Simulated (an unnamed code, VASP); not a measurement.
**Sn16HO32 (start site: H_i (bond centre, by O)): VASP beside the unnamed code**

One calculation is typed for both programs; each brings its own data sets. How far apart do they land? The cell is taken from a series of runs on this material, whose earlier steps may have relaxed, scaled, displaced or heated it; both programs get it as it stands.

Calculated with the unnamed code; plane waves, with VASP 6.6.1 beside it; LDA and PBEsol.

**1. Starting point**

The cell holds 49 atoms: 16 Sn, 32 O and 1 H. Cell: a = 11.473 Å, b = 11.470 Å, c = 6.731 Å, α = 54.1°, β = 54.1°, γ = 71.9°. It derives from SnO2 (SnO2 (Pnnm)). Nearest the centre at fractional (0.434, 0.441, 0.722): O32 at 1.08 Å, Sn2 at 1.15 Å, H49 at 1.65 Å, O33 at 2.05 Å, O27 at 2.26 Å, O37 at 2.33 Å, O23 at 2.51 Å, Sn13 at 2.57 Å. The cell carries charge −1.

As a file:

```
Sn O H
1.0
     0.00000    9.52114    6.40124
     9.51794    0.00000    6.40124
     4.75897    4.76057    0.00000
Sn O H
16 32 1
Direct
  0.12311 0.12101 0.25106
  0.36902 0.36607 0.75454
  0.00198 0.99548 0.99741
  0.25126 0.24452 0.49707
  0.12673 0.61940 0.24921
  0.37803 0.87069 0.74663
  0.99987 0.49702 0.99967
  0.24713 0.75024 0.49215
  0.62774 0.12005 0.24835
  0.87738 0.36970 0.74907
  0.50038 0.99751 0.99866
  0.75068 0.24673 0.49934
  0.63133 0.62840 0.22991
  0.87639 0.87431 0.74449
  0.50481 0.49262 0.02133
  0.75290 0.74620 0.49375
  0.00462 0.49274 0.30386
  0.25112 0.24001 0.80616
  0.22416 0.02187 0.74029
  0.47459 0.27406 0.24103
  0.02949 0.21735 0.75226
  0.28146 0.46720 0.25908
  0.24655 0.24903 0.19361
  0.49863 0.99971 0.69314
  0.00354 0.99387 0.30207
  0.26530 0.73211 0.79875
  0.22352 0.52491 0.74102
  0.47247 0.77387 0.24310
  0.02734 0.71943 0.75483
  0.27797 0.97004 0.25361
  0.24823 0.74919 0.18956
  0.47890 0.51851 0.70543
  0.50550 0.49190 0.31941
  0.75299 0.24445 0.80423
  0.72228 0.02525 0.74349
  0.97216 0.27513 0.24374
  0.52737 0.22211 0.75806
  0.77528 0.47004 0.26222
  0.74728 0.25015 0.19437
  0.99861 0.99880 0.69274
  0.50470 0.99278 0.30374
  0.75738 0.74631 0.79361
  0.72337 0.52286 0.74346
  0.97555 0.77329 0.23747
  0.53021 0.71595 0.76158
  0.78010 0.96797 0.25103
  0.74835 0.75088 0.18996
  0.99770 0.49880 0.69500
  0.40582 0.59160 0.72190
```

**2. VASP: single point, LDA, pair 1**

With cell and atoms fixed, the geometry can't cause a difference; cores, projectors, grids and the points listed under the comparison can.

Lines of VASP's logs that name or quote its potential files are left out.

INCAR reads:

```
SYSTEM = Sn16HO32
PREC = Accurate
ENCUT = 520
EDIFF = 1E-06
NELM = 120
ISMEAR = -1
SIGMA = 0.01
LREAL = Auto
ALGO = Normal
GGA = PW92
NELECT = 418
NBANDS = 248
LORBIT = 11
LWAVE = .FALSE.
LCHARG = .FALSE.
ISIF = 2
ISYM = 0
LASPH = .TRUE.
GGA_COMPAT = .FALSE.
EFERMI = MIDGAP
NCORE = 2
```

POSCAR reads:

```
Sn16HO32
1.0
    0.0000000000      9.5211434572      6.4012401533
    9.5179364018      0.0000000000      6.4012401533
    4.7589682009      4.7605717286      0.0000000000
Sn O H
16 32 1
Direct
    0.1231107884      0.1210118181      0.2510578738
    0.3690158007      0.3660680389      0.7545445109
    0.0019820299      0.9954755202      0.9974081465
    0.2512637305      0.2445204463      0.4970668541
    0.1267263440      0.6194031971      0.2492145886
    0.3780261290      0.8706854310      0.7466343465
    0.9998704598      0.4970223845      0.9996689383
    0.2471311607      0.7502384510      0.4921548548
    0.6277363792      0.1200509693      0.2483456468
    0.8773750429      0.3697017259      0.7490708470
    0.5003828647      0.9975091239      0.9986637634
    0.7506805016      0.2467274668      0.4993370648
    0.6313264030      0.6283952561      0.2299090136
    0.8763881648      0.8743062796      0.7444860042
    0.5048110785      0.4926151433      0.0213312072
    0.7529007466      0.7462024080      0.4937481909
    0.0046246462      0.4927368404      0.3038619825
    0.2511198063      0.2400118043      0.8061616056
    0.2241621807      0.0218702836      0.7402857886
    0.4745942222      0.2740552034      0.2410309161
    0.0294899610      0.2173465584      0.7522638503
    0.2814645182      0.4672032115      0.2590765894
    0.2465490307      0.2490298400      0.1936138213
    0.4986347202      0.9997122576      0.6931385282
    0.0035440663      0.9938710975      0.3020724536
    0.2652963339      0.7321147514      0.7987549374
    0.2235176386      0.5249077654      0.7410197756
    0.4724670009      0.7738713259      0.2431026144
    0.0273435948      0.7194336155      0.7548287518
    0.2779689680      0.9700362350      0.2536076474
    0.2482265837      0.7491866238      0.1895622930
    0.4789048437      0.5185107445      0.7054295849
    0.5055015617      0.4919001972      0.3194078197
    0.7529859735      0.2444482786      0.8042346030
    0.7222804373      0.0252509133      0.7434937487
    0.9721628445      0.2751264048      0.2437391422
    0.5273688826      0.2221088281      0.7580618313
    0.7752768399      0.4700385259      0.2622205714
    0.7472774070      0.2501467019      0.1943696506
    0.9986128905      0.9988027827      0.6927390203
    0.5046968382      0.9927822221      0.3037444410
    0.7573791594      0.7463098422      0.7936085881
    0.7233723281      0.5228558913      0.7434623149
    0.9755531001      0.7732926012      0.2374710865
    0.5302109896      0.7159525936      0.7615763200
    0.7801037140      0.9679718565      0.2510260963
    0.7483528623      0.7508817943      0.1899557719
    0.9977037793      0.4987960610      0.6949958982
    0.4058200883      0.5915993967      0.7218954149
```

KPOINTS reads:

```
Points of the shifted mesh
1
Reciprocal
 0.2500000000  0.2500000000  0.2500000000 1
```

Potentials, in the order of the species: Sn_d, O and H (LDA family, release 64).

The run is started by

```sh
$ mpirun -np 8 vasp_std
```

Numbers of over 12 decimals in the logs are rounded to 6 here.

Log:

```text
[banner, memory and clock lines left out]
running    8 mpi-ranks, on    1 nodes
[...]
|                                                                             |
|               ----> ADVICE to this user running VASP <----                  |
|                                                                             |
|     You enforced a specific xc type in the INCAR file but a different       |
|     [... a line on the potential file left out ...]
|     I HOPE YOU KNOW WHAT YOU ARE DOING!                                     |
|                                                                             |

 LDA part: xc-table for (Slater(with rela. corr.)+PW92), standard interpolation
 POSCAR, INCAR and KPOINTS ok, starting setup
[...]
entering main loop
       N       E                     dE             d eps       ncg     rms          rms(c)
DAV:   1     0.891988429129E+04    0.89199E+04   -0.15942E+05   512   0.270E+03
DAV:   2     0.194749974727E+04   -0.69724E+04   -0.66454E+04   496   0.859E+02
DAV:   3    -0.104122762870E+03   -0.20516E+04   -0.19568E+04   520   0.343E+02
DAV:   4    -0.371508156547E+03   -0.26739E+03   -0.26150E+03   584   0.133E+02
DAV:   5    -0.383805002550E+03   -0.12297E+02   -0.12139E+02   592   0.286E+01BRMIX: very serious problems
 the old and the new charge density differ
 old charge density:   417.00000 new  418.00000
    0.439E+01
DAV:   6    -0.334019330208E+03    0.49786E+02   -0.18268E+02   776   0.704E+01    0.162E+01
DAV:   7    -0.334947929732E+03   -0.92860E+00   -0.22661E+01   552   0.980E+00    0.942E+00
DAV:   8    -0.334416851147E+03    0.53108E+00   -0.34479E+00   688   0.729E+00    0.255E+00
DAV:   9    -0.334224246150E+03    0.19260E+00   -0.97108E-01   704   0.514E+00    0.400E-01
[...]
DAV:  14    -0.334229747356E+03   -0.18709E-05   -0.44710E-05   672   0.373E-02    0.119E-02
DAV:  15    -0.334229745430E+03    0.19260E-05   -0.13241E-05   632   0.195E-02    0.527E-03
DAV:  16    -0.334229745423E+03    0.77489E-08   -0.42247E-06   424   0.737E-03
   1 F= -.33422975E+03 E0= -.33422975E+03  d E =0.000000E+00
```

Parts of OUTCAR (step 2):

```text
  Total       18.3745941     22.7343214     25.8242623      3.5918738     -0.0030429     -0.0036458
  in kB       50.7495631     62.7908770     71.3251147      9.9205470     -0.0084043     -0.0100696
  external PRESSURE =      61.6218516 kB  Pullay stress =       0.0000000 kB

 POSITION                                       TOTAL-FORCE (eV/Angst)
 -----------------------------------------------------------------------------------
      2.34656      2.36733      1.56269        -0.002263     -0.004266      0.002651
      7.07507      7.10552      4.70545        -0.007152      0.021810      0.024315
     14.22151      4.76710      6.38497         0.006913     -0.002175     -0.003066
      4.69286      4.75864      3.17363        -0.000107      0.006457      0.001247
      7.08144      2.39298      4.77615         0.020297      0.005980     -0.021449
     11.84034      7.15365      7.99330         0.018616      0.004040      0.021552
      9.48802     14.27891      9.58197         0.004761     -0.004068     -0.010908
      9.48287      4.69591      6.38440        -0.005956     -0.028337      0.003744
      2.32451      7.15904      4.78677         0.006576      0.000848      0.004623
      7.08360     11.91962      7.98284         0.006405     -0.001911     -0.005217
     14.24684      9.51843      9.58837         0.006680     -0.005586      0.010533
      4.72467      9.52447      6.38465        -0.001858     -0.004425     -0.001043
      7.07516      7.10545      8.06378        -0.009162      0.019862     -0.024999
     11.86458     11.88840     11.20662        -0.002337     -0.003449     -0.000568
[...]
-----------------------------------------------------------------------------------
    total drift:                               -0.007109      0.005535     -0.003902

  FREE ENERGIE OF THE ION-ELECTRON SYSTEM (eV)
  ---------------------------------------------------
  free  energy   TOTEN  =      -334.2297454227 eV

  energy  without entropy=     -334.2297454227  energy(sigma->0) =     -334.22974542

[... 3 further parts left out ...]
[key lines of the parts left out:]
E-fermi :   8.6880
```

The cell is charged against a uniform background.

The run ends at a pressure of 6.16 GPa, with forces up to 0.98 eV/Å.

**3. The unnamed code: single point, LDA, pair 1**

The unnamed code runs on its default PAW (the set named soft_2) files.

The same cell, functional (in two slightly different forms), mesh and smearing now go to the unnamed code.

input.yaml reads:

```yaml
crystal:
  checkpoint: "../qm1.relax.run"
  host: checkpoint
total_charge: -1
basis:
  ecutwfc: 420
  xc_grid: 2
hamiltonian:
  xc: lda
kpoints:
  mp_grid: { grid: [1, 1, 1], shift: [0.25, 0.25, 0.25] }
scf:
  occupations: { method: fermi_dirac, width: 0.01 }
  max_iter: 60
output:
  forces: true
  eigenvalues: true
  charged_corrections:
    epsilon: [4.54, 4.54, 4.85]
    static_epsilon: [13.38, 13.38, 10.24]
    defect_position: [0.433852, 0.441148, 0.721776]
checkpoint:
  write: "../qm1.lda.run"
  compress: false
  write_wavefunctions: false
  write_every: 100000
```

The run is started by

```sh
$ dft run input.yaml --threads 4 --pin off --max-ram 6594MiB --backend cpu --events-out ev --progress --plain --runs-dir out
```

Log:

```text
crystal.checkpoint: the structure is that of <dir>, a `relax` run, at its step 15: its result, under r2scan at a charge of -1 e; 49 atoms read, 0 with a starting moment; this deck's functional is lda; no density is read with it (checkpoint.read); crystal.structure_sha256 for this input is
Engine: dft, aarch64-unknown-linux-gnu
Pseudopotentials: kind: paw
Pseudopotential: Sn, paw, valence charge 14, recommended cutoff 420 eV (normal), Sn.paw
Pseudopotential: O, paw, valence charge 6, recommended cutoff 420 eV (normal), O.paw
Pseudopotential: H, paw, valence charge 1, recommended cutoff 420 eV (normal), H.paw
Functional definition: SPW92
  exchange = slater_x
  correlation = pw_c
Crystal: 49 atoms, lattice volume = 580.091 Å³
Basis set: ecut = 420 eV, 11337 PW (Γ), exchange–correlation on 160×160×90 points (8 copies of the dense FFT grid, shifted against one another)
Bands: 258, of which v1, the nominal top of the filled ones, is band 209 counted from 1 (208 counted from 0)
Symmetry: 1 space group operations
Space group: P1 (ITA 1), of the structure as read, at distance tolerance 8.3e-5 Å
k-points: 1
Non-local potential: Sn, projectors of the file, l = 0: 2, l = 1: 2, l = 2: 2, l = 3: 2
Non-local potential: O, projectors of the file, l = 0: 2, l = 1: 2, l = 2: 1
Non-local potential: H, projectors of the file, l = 0: 2, l = 1: 1
PAW form: soft (Blöchl's): semilocal exchange-correlation on the pseudo side does not see the compensation charge
PAW frozen core: Sn, regenerated for the run's functional, and the local potential with it (the file was generated under x = pbe(κ = 0.804, μ = 0.219515), c = pbe(β = 0.066725))
PAW frozen core: O, regenerated for the run's functional, and the local potential with it (the file was generated under x = pbe(κ = 0.804, μ = 0.219515), c = pbe(β = 0.066725))
PAW one-centre angular grid: Sn, 590 points (default); XC on 64 Gauss nodes
PAW one-centre angular grid: O, 110 points (default); XC on 64 Gauss nodes
PAW one-centre angular grid: H, 110 points (default); XC on 64 Gauss nodes
Initial density: superposition of atomic densities (neutral atoms scaled as one to the charged cell's electrons: chi_scale 0, normalization atom), corrected by the library's trained network
Initial wavefunctions: pseudopotential atomic-orbital guess
Functional: x = slater, c = lda
SCF iter   1: F=—  HF=-111848.411968 eV  |F-HF|=—  |Δ(HF+E_count)|=         —  Δρ=2.46e-2  dr2=2.71e0  ethr=1.77e-3  ⟨swp⟩=6.0  Hψ=1035  notcnv=0  defer=3
preconditioner: auto → Resta (q_TF=auto, 2.583 Å⁻¹)  ε∞=3.7  [insulator: Δε(μ)=2.358 eV  Ē_g=19.291 eV  σ=0.010 eV  W_gap=1.00  n_scr=168 (ndim 8)  ℏωp=31.5 eV  f_vac=0.026  D(μ)=0.00/eV (n_scr^D=0)  ε∞_Penn≈3.7]
SCF iter   2: F=—  HF=-111847.588580 eV  |F-HF|=—  |Δ(HF+E_count)|=   8.23e-1  Δρ=7.51e-3  dr2=1.48e-1  ethr=6.48e-4  ⟨swp⟩=2.0  Hψ=377  notcnv=0  defer=41
SCF iter   3: F=—  HF=-111847.534985 eV  |F-HF|=—  |Δ(HF+E_count)|=   5.36e-2  Δρ=3.00e-3  dr2=3.08e-2  ethr=3.55e-5  ⟨swp⟩=3.0  Hψ=413  notcnv=0  defer=25
automatic band count: iteration 3 solves 242 bands in place of 258: the levels show a gap, and the empty bands left out lie too high to hold charge; the band table lists the bands solved (type scf.n_extra_bands for more)
SCF iter   4: F=—  HF=-111847.522774 eV  |F-HF|=—  |Δ(HF+E_count)|=   1.22e-2  Δρ=7.05e-4  dr2=2.16e-3  ethr=7.38e-6  ⟨swp⟩=3.0  Hψ=427  notcnv=0  defer=25
SCF iter   5: F=—  HF=-111847.522553 eV  |F-HF|=—  |Δ(HF+E_count)|=   2.21e-4  Δρ=4.31e-4  dr2=9.02e-4  ethr=5.17e-7  ⟨swp⟩=2.0  Hψ=434  notcnv=0  defer=25
SCF iter   6: F=—  HF=-111847.522405 eV  |F-HF|=—  |Δ(HF+E_count)|=   1.48e-4  Δρ=9.70e-5  dr2=5.06e-5  ethr=2.16e-7  ⟨swp⟩=2.0  Hψ=346  notcnv=0  defer=25
SCF iter   7: F=—  HF=-111847.523055 eV  |F-HF|=—  |Δ(HF+E_count)|=   6.50e-4  Δρ=7.04e-5  dr2=2.33e-5  ethr=1.21e-8  ⟨swp⟩=3.0  Hψ=347  notcnv=0  defer=25
SCF iter   8: F=—  HF=-111847.523050 eV  |F-HF|=—  |Δ(HF+E_count)|=   5.23e-6  Δρ=8.72e-6  dr2=3.68e-7  ethr=5.57e-9  ⟨swp⟩=2.0  Hψ=426  notcnv=0  defer=25
SCF iter   9: F=—  HF=-111847.523050 eV  |F-HF|=—  |Δ(HF+E_count)|=   1.42e-7  Δρ=5.25e-6  dr2=1.42e-7  ethr=2.39e-11  ⟨swp⟩=12.0  Hψ=1042  notcnv=0
SCF iter  10: F=-111847.523050 eV  HF=-111847.523050 eV  |F-HF|=4.30e-8  |Δ(HF+E_count)|=   1.83e-8  Δρ=3.33e-6  dr2=5.44e-8  ethr=2.39e-11  ⟨swp⟩=5.0  Hψ=803  notcnv=0
SCF 1 converged in 10 iterations: F = -111847.523050 eV  dr2 = 5.44e-8
  greatest PAW one-centre occupation: 0.998 electrons in one spin orbital (limit 2), on the Sn atom at site 1 (counted from 0), in its partial waves of l = 2
SCF converged after 10 iterations
Free energy (F): -111847.523050 eV
Harris-Foulkes:  -111847.523050 eV  (|F-HF|=4.30e-8)
Internal energy: -111847.523050 eV  (E = F + TS)
E sigma→0 (E₀):  -111847.523050 eV
Fermi energy:    11.918763 eV
--- Per-component energies (eV) ---
  E_band       = -1085.072542
  E_kinetic    = 8681.078318
  E_local      = -23079.883381  (includes V_loc(G=0)·N_el)
  E_nonlocal   = 1204.764378
  E_hartree    = 11893.092557
  E_xc         = -8366.325892
  E_vxc        = -4552.692384  (∫ρ·V_xc dr)
  E_paw        = -68800.215913  (= ΣΔE_a)
  E_vpaw       = -7124.612224  (= ΣTr[D̂ρ^β])
  E_aug_tail   = 0.079545  (compensation charges beyond the density's cutoff)
  E_ewald      = -33390.012520
  E_core_change = 9.899859  (= ΣΔE_core)
  E_smearing   = -0.000000  (= −TS)
  E_closure    = 0.000000  (closes the sum)
  E_deformation_potential = -17.672882  (in the stress; not in F)
  Σ components = -111847.523050   (vs F -111847.523050, Δ=0.00e0)
--- Forces (eV/Å), atoms counted from 1 ---
  atom   1  Sn    -0.00209564    -0.00191763    -0.00582116
  atom   2  Sn    -0.00881959     0.00803716    -0.00353240
  atom   3  Sn     0.00602355    -0.00271242    -0.00134066
  atom   4  Sn     0.00192887     0.00132727     0.00376994
  atom   5  O      0.04381898     0.03700589     0.00174290
  atom   6  O      0.04629033     0.03624870     0.00951052
  atom   7  O      0.05953634    -0.05166442     0.00339203
  atom   8  O      0.06140398    -0.04108312    -0.00239393
  atom   9  O     -0.06332003     0.05450703     0.00376842
  atom  10  O     -0.06245678     0.03494096     0.00963138
  atom  11  O     -0.04769993    -0.04025577    -0.00294969
  atom  12  O     -0.04488397    -0.03469108    -0.00518113
  atom  13  Sn     0.01568195     0.00728895    -0.02228703
  atom  14  Sn     0.01582838     0.00700305     0.02215416
  atom  15  Sn     0.00041205    -0.00161216    -0.00670697
  atom  16  Sn    -0.00441094    -0.02735398     0.00260262
  atom  17  O      0.04786707     0.04159382    -0.00004360
  atom  18  O     -0.07394167     0.09922602    -0.00012350
  atom  19  O      0.06804176    -0.02872405     0.01676128
  atom  20  O      0.06692074    -0.02784658    -0.01590509
  atom  21  O     -0.05751327     0.04880194     0.00276442
  atom  22  O     -0.05741574     0.04834988    -0.00275572
  atom  23  O     -0.04823691    -0.03626634    -0.00011108
  atom  24  O     -0.55989315     0.39448465    -0.00031343
[...]
atom  42  O      0.04602587     0.03605936    -0.00958162
  atom  43  O      0.06113637    -0.04068884     0.00197755
  atom  44  O      0.05872275    -0.05080405    -0.00428582
  atom  45  O     -0.06230510     0.03509179    -0.00847216
  atom  46  O     -0.06404710     0.05516686    -0.00527854
  atom  47  O     -0.04781838    -0.03974181     0.00368159
  atom  48  O     -0.04489644    -0.03508083     0.00524690
  atom  49  H      0.63425981    -0.51738305    -0.00011162
  max |Σ_I F_I| component: 9.31e-6 eV/Å
--- Charged-cell corrections in eV (Makov–Payne, q = -1.000 e, ε = [4.540, 4.540, 4.850] of the electrons, [13.380, 13.380, 10.240] with the ions) ---
  F (periodic)     = -111847.523050  (uncorrected; the corrections below are reported, never added to it)
  E_corr1          = +0.511213  (monopole, q²α_M/2ε̄L, of the cell on which ε is isotropic)
  F Makov-Payne    = n/a  (the rows are of the electrons' constant alone; dft place-levels tells what screens the charge)
  no potential alignment in this run, which stands beside a crystal: run the host's input off dft write-host-input, and read the two finished runs by dft place-levels (neither reads a slab, a wire or a sheet, whose cell leaves a vacuum)
--- Band table (eV) ---
  k-point 0: bands = [... 205 lower, 8.4309, 8.4727, 8.8586, 10.7428, 13.0947, 13.4938, 13.4979, 13.5873, ... 29 higher]
```

It took 20 s on 4 threads of Arm Neoverse N1, shared host; peak memory 1.1 GiB.

**4. Differences**

Known differences besides the potentials themselves: the cutoff is 420 eV in the unnamed code and 520 eV in VASP (PREC = Accurate, projectors in real space); VASP's log shows a relativistic correction to its local exchange, the unnamed code's none. Total energies have different zeros and are not compared.

Compared:

| quantity | unnamed code | VASP | difference |
| --- | --- | --- | --- |
| gap on the k mesh (eV) | 2.352 | 2.347 | +0.005 |

Forces on 8 of the 49 atoms, those with the largest forces and the largest differences (eV/Å; atoms numbered as in POSCAR):

| atom | unnamed code x, y, z | VASP x, y, z |
| --- | --- | --- |
| Sn13 | -0.009, 0.007, 0.004 | -0.009, 0.020, -0.025 |
| O21 | -0.063, 0.055, 0.004 | -0.049, 0.044, 0.004 |
| O26 | -0.074, 0.099, 0.000 | -0.095, 0.103, 0.000 |
| O32 | -0.560, 0.394, 0.000 | -0.662, 0.463, 0.000 |
| O35 | 0.061, -0.052, -0.002 | 0.046, -0.041, -0.004 |
| O36 | 0.061, -0.052, 0.002 | 0.046, -0.042, 0.007 |
| O46 | -0.064, 0.055, -0.005 | -0.051, 0.045, -0.006 |
| H49 | 0.634, -0.517, 0.000 | 0.762, -0.619, 0.000 |

The forces differ by 19 meV/Å r.m.s., which is 17.8 % of the r.m.s. force of 0.109 eV/Å (both taken over all components). A gap on the mesh is an upper bound, since the band edges may lie between its points. The cell carries a charge of -1 e against a uniform background, so its pressure also hangs on how the neutralising background is counted, and in a defect's cell a gap may be the spacing between its levels.

(Continued in part 2 of 2.)

[Lines on the potential files, build, host, timing and source positions are cut from VASP's logs without a mark.]

[Logs are printed without paths, hosts, clocks, repeated set-up lines and the standing remarks that a program may print on its own settings, such as how far it seeks lower states.]

[Hosts, paths, dates, database ids (printed as entryN), source tags and the programs' standing remarks are cut or masked in the printed files.]

[VASP runs that did not converge can be left out without a line of their own.]
